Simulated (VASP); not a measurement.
Write the native input for VASP 6.6.1 that does the following.

```
Task                   : single point
Functional             : PBE
Potentials or basis    : VASP PAW PBE potentials, release 64 (Ga_d, S)
Cutoff                 : 520 eV
k mesh                 : 6 × 6 × 1
Occupations            : gaussian, width 0.05 eV
Spin                   : no spin polarisation
Dipole correction      : yes
Further INCAR settings : ALGO = Fast; EDIFF = 1e-07; NBANDS = 48
```

The structure of GaS lies in POSCAR:

```
GaS                                     
1.0
    3.5890998265     -0.0000000000      0.0000000000
   -1.7945499132      3.1082516239      0.0000000000
   -0.0000000000      0.0000000000     30.3305878412
  Ga              S             
     4     4
Direct
     0.3333333329999988    0.6666666670000012    0.3321348615746102
     0.3333333329999988    0.6666666670000012    0.4128980082686711
     0.6666666670000012    0.3333333329999988    0.5871019917313289
     0.6666666670000012    0.3333333329999988    0.6678651384253899
     0.6666666670000012    0.3333333329999988    0.2960529586706778
     0.6666666670000012    0.3333333329999988    0.4488451219112820
     0.3333333329999988    0.6666666670000012    0.5511548780887182
     0.3333333329999988    0.6666666670000012    0.7039470413293223
```

These files were run (other wordings do the same):

INCAR

```
PREC = Accurate
ENCUT = 520
EDIFF = 1E-7
ISMEAR = 0
SIGMA = 0.05
LREAL = False
LASPH = True
NELM = 60
ALGO = Fast
ISIF = 2
LWAVE = False
LCHARG = False
LDIPOL = True
IDIPOL = 3
DIPOL = 0.5 0.5 0.500
GGA = PE
NBANDS = 48
LVHAR = True
LVACPOTAV = True
```

KPOINTS

```
Automatic mesh
0
Gamma
  6 6 1
```

Potentials or basis: VASP PAW PBE potentials, release 64 (Ga_d, S).

Command:

```bash
$ cat potpaw_PBE.64/Ga_d/POTCAR potpaw_PBE.64/S/POTCAR > POTCAR
$ mpirun -np 1 vasp_std > vasp.out
```

Results of the run:

The largest force is 0.079 eV/Å. The band gap on the k mesh is 2.13 eV, indirect (least direct gap 2.23 eV) and the ionisation potential of the upper face is 5.97 eV.

It took 4.9 min on 1 thread of Intel(R) Xeon(R) Platinum 8488C (Sapphire Rapids) (shared host), peak memory 0.49 GiB.
